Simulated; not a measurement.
This script for the DFT code, driven from Python starts 3 runs on SnP, space group I4mm. What input does the engine get in each?

The script, `edit.py`:
```python
import dft as az

cell = (
    az.Lattice.of((-1.9155, 1.9155, 2.9815), (1.9155, -1.9155, 2.9815), (1.9155, 1.9155, -2.9815))
    .atom("Sn", (0.0, 0.0, 0.0))
    .atom("P", (0.428, 0.428, 0.0))
)

model = cell.calculation()
model = model.functional("PBEsol")
model = model.occupations("cold")
model = model.basis(420)
model = model.kpoints(mesh=(11, 11, 11))
model = model.scf(max_iterations=65)
model = model.band_table()
typed = model.input()
rows = []
for value in [0.1, 0.3, 0.6]:
    edited = typed.set(az.key.scf.mixing.beta, value)
    data = az.Session.from_dict(edited).plan().execute().report
    rows.append((value, data["free_energy_ev"], data["n_iterations"], len(data["eigenvalues_ev"][0]) if "eigenvalues_ev" in data else 0))
for row in rows:
    print("; ".join(f"{name} = {round(v, 4) if isinstance(v, float) else v}" for name, v in zip(["beta", "F eV", "iterations", "bands listed"], row)))
print(edited.to_yaml())
```

Run 1:
```yaml
crystal:
  lattice:
    - [-1.9155, 1.9155, 2.9815]
    - [1.9155, -1.9155, 2.9815]
    - [1.9155, 1.9155, -2.9815]
  atoms:
    - { symbol: Sn, position: [0.0, 0.0, 0.0] }
    - { symbol: P, position: [0.428, 0.428, 0.0] }
basis:
  ecutwfc: 420.0
kpoints:
  mp_grid:
    grid: [11, 11, 11]
hamiltonian:
  xc: pbesol
scf:
  max_iter: 65
  occupations:
    method: cold
  mixing:
    beta: 0.1
output:
  eigenvalues: true
```

Run 2, against run 1:
```diff
-    beta: 0.1
+    beta: 0.3
```

Run 3, against run 1:
```diff
-    beta: 0.1
+    beta: 0.6
```

```console
$ python edit.py
beta = 0.1; F eV = -6689.9306; iterations = 9; bands listed = 14
beta = 0.3; F eV = -6689.9306; iterations = 8; bands listed = 14
beta = 0.6; F eV = -6689.9306; iterations = 7; bands listed = 14
crystal:
  lattice:
    - [-1.9155, 1.9155, 2.9815]
    - [1.9155, -1.9155, 2.9815]
    - [1.9155, 1.9155, -2.9815]
  atoms:
    - { symbol: Sn, position: [0.0, 0.0, 0.0] }
    - { symbol: P, position: [0.428, 0.428, 0.0] }
basis:
  ecutwfc: 420.0
kpoints:
  mp_grid:
    grid: [11, 11, 11]
hamiltonian:
  xc: pbesol
scf:
  max_iter: 65
  occupations:
    method: cold
  mixing:
    beta: 0.6
output:
  eigenvalues: true
```

Caveats:
- Absolute energies stand on the zero of these potentials, so only differences at equal settings mean something. A total without «per atom» is that of the whole cell that was run.
- The starting cell is as deposited in a crystallographic database; the results hold for this polymorph, which needn't be the stable one.
- Timing: 25 s on 1 thread of Arm Neoverse V2, with other jobs on the host, peak memory 0.43 GiB.
